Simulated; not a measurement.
YS: equation of state with PBEsol

YS:

```
Y S
1.0
     0.00000    2.74365    2.74365
     2.74365    0.00000    2.74365
     2.74365    2.74365    0.00000
Y S
1 1
Direct
  0.50000 0.50000 0.50000
  0.00000 0.00000 0.00000
```

| Item | Value |
| --- | --- |
| Program | unnamed code |
| Task | equation of state |
| Functional | PBEsol |
| Potentials or basis | all-electron LAPW, scalar-relativistic |
| Basis error allowed | 0.0005 eV/atom |
| k mesh | 8 × 8 × 8 |
| Occupations | fermi-dirac, width 0.05 eV |
| Spin | no spin polarisation |

```json
{
 "Equilibrium volume": "20.36 Å³/atom",
 "Bulk modulus": "103 GPa",
 "Pressure derivative of the bulk modulus": "4.4"
}
```

Energy against volume, from the lowest point:
| volume (Å³/atom) | energy (meV/atom) |
| --- | --- |
| 19.414 | 15.32 |
| 19.827 | 4.54 |
| 20.240 | 0.00 |
| 20.653 | 1.05 |
| 21.066 | 7.10 |
| 21.479 | 17.65 |
| 21.892 | 32.24 |

All runs of the series together: 55 s on 1 thread of AMD EPYC 7R43 64-Core Processor (Zen 3) (shared host).
